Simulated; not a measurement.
# TiRu: pressure against volume scale

Results calculated with an electronic-structure code, not measured. Periodic Kohn-Sham DFT of a crystal at fixed atoms, scaled to volume_scale times the given cell; pressure positive in compression, energy less spherical unpolarised free atoms, largest_vzz the field gradient of largest size among the nuclei.

The cell before it is scaled or strained (space group Pm-3m, No. 221):
```
CELL_PARAMETERS angstrom
3.06700 0.00000 0.00000
0.00000 3.06700 0.00000
0.00000 0.00000 3.06700
ATOMIC_POSITIONS crystal
Ti 0.50000 0.50000 0.50000
Ru 0.00000 0.00000 0.00000
```

Settings of every row: method all-electron PAW; functional PBEsol; relativity scalar; k mesh 12x12x12; filling fermi-dirac; smearing width 0.05 eV; nucleus gaussian.

Atom start moment: 0 on all atoms.

| row | volume scale | V (Å³/atom) | pressure (GPa) |
| --- | --- | --- | --- |
| 1 | 0.94 | 13.559 | 10.522 |
| 2 | 0.96 | 13.848 | 4.934 |
| 3 | 0.98 | 14.136 | ? |
| 4 | 0.99 | 14.281 | -2.412 |
| 5 | 1 | 14.425 | -4.614 |
| 6 | 1.01 | 14.569 | -6.699 |
| 7 | 1.02 | 14.713 | -8.677 |
| 8 | 1.04 | 15.002 | -12.322 |
| 9 | 1.06 | 15.29 | -15.589 |

Question: what pressure should row 3 give?

Worked fit of pressure. Take u = (V_r/V)^(2/3) − 1 with V_r = 14.497 Å³ an atom, which is twice the finite (Eulerian) strain; such expansions in the strain, on which the Birch-Murnaghan equation of state is built, carry the rest volume and the bulk modulus. The shown rows have u = 0.0456, 0.031, 0.01006, 0.00332, -0.0033, -0.00981, -0.02257, -0.03488. Least squares give pressure = −5.6695 + 314.93 × u + 879.13 × u² GPa; a straight line predicts inner rows, each left out in turn, worse (root mean square 0.46 against 0.005 GPa). The rows lie off it by 0.003, -0.004, 0.000, 0.000, 0.000, -0.003, 0.008, -0.004 (root mean square 0.0038 GPa). The pressure vanishes at u = 0.0172, or V = 14.13 Å³ an atom, and there the bulk modulus at fixed shape and fractions is B = −V dP/dV = (2/3)(1 + u) dP/du = 234 GPa. The withheld row has u = 0.01695, so the fit gives −5.6695 + 314.93 × (0.01695) + 879.13 × (0.01695)² = -0.079 GPa.

The calculation gave -0.092 GPa. The fit lies 0.013 GPa (14 % of the value, 0.05 % of the column's range) above it; its largest miss of a shown row is 0.008 GPa.

Timing: 9 timed runs behind this (inputs of 2 atoms) took 9 to 14 s of wall time each (median 10 s), on one thread of Arm Neoverse V2. Launch command: `dft run input.yaml --threads 1 --pin off --max-ram 3072MiB --backend cpu --events-out ev --progress --plain --runs-dir out`. The hosts were shared, so the times are rough. The program was a development build.
